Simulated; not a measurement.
## Does Ba2PbO4 in I4/mmm form from BaO and PbO2?

Plane-wave DFT with scalar-relativistic PAW potentials, cutoff 420 eV, Γ-centred meshes chosen by cell and gap, Gaussian smearing with energies taken to zero width. Every cell was relaxed (cell and atoms) in a run of its own, within the symmetry of its start. Functional: PBE.

The ternary relaxed to I4/mmm, 7 atoms in the computed cell, a = 4.387 Å, c = 13.294 Å; sites (symmetry × multiplicity) Ba 4mm × 4, Pb 4/mmm × 2, O 4mm × 4 + mmm. × 4.

Total energies hold large constants for each element; a whole number of eV per atom of each element is taken off below, which cancels in a balanced reaction.

```tsv
compound	lowest structure computed	structures tried	V (Å³/atom)	gap on mesh (eV)	E (eV per formula unit, common shift removed)
Ba2PbO4	I4/mmm	1	18.28	1.31	-13.1741
BaO	Fm-3m	3	21.65	2.10	-4.5463
PbO2	P4_2/mnm	9	14.82	0.00	-2.7291
```

Q: Balance the reaction and work out its energy at 0 K.

A: The balance is 2 BaO + PbO2 → Ba2PbO4. ΔE = -1.352 eV per formula unit, -193 meV/atom, and the volume changes by -2.4 %. The ternary lies below these binaries, so it can form from them; whether it is stable also hangs on other ternaries and on other oxidation states, which this balance leaves out. Against the elements it is bound by 1.97 eV/atom, 10 times the size of this reaction energy: most of the binding is already in the binaries, and stability is decided by the small rest. A lower form of a binary that wasn't tried would raise the value, and a lower form of the ternary would lower it.

Spin-orbit coupling is left out, which matters for the bands of heavy elements. For Tl, Pb and Bi spin-orbit coupling shifts energies too.

Time and hardware: 6 timed runs behind this took 2.9 s to 2.5 min of wall time each (median 21 s), on one thread of Intel Xeon 6975P-C (Granite Rapids) or Intel Xeon Platinum 8375C (Ice Lake), where recorded. Some hosts were shared, so the times are rough. The program was a development build.
